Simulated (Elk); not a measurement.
## Moving the functional in GaN

```xyz
2
Lattice="0.0000 2.2535 2.2535 2.2535 0.0000 2.2535 2.2535 2.2535 0.0000" Properties=species:S:1:pos:R:3 pbc="T T T"
Ga    0.0000    0.0000    0.0000
N     1.1268    1.1268    1.1268
```

The cell is a database's computed one, not the measured one.

Kept alike: task band structure; k mesh 10 × 10 × 10; occupations fermi-dirac, width 0.05 eV; no spin polarisation. Program: Elk, all-electron APW+lo. The mesh is that of the run's cell of 2 atoms. No spin-orbit coupling.

```csv
functional,band gap (eV)
LDA,1.732
PBE,1.728
PBEsol,1.672
```

Gaps are the smaller of the mesh's and the band path's.

Q: What does the functional change here?

A: The band gap runs from 1.672 (PBEsol) to 1.732 eV (LDA). From PBE: LDA +0.004; PBEsol -0.056.

Cost: 3 timed runs behind this (inputs of 2 atoms) took 35 to 74 s of wall time each, on 2 to 4 threads of Arm Neoverse N1 or Intel Xeon at 2.5 GHz (Skylake/Cascade Lake). The hosts were shared, so the times are rough.
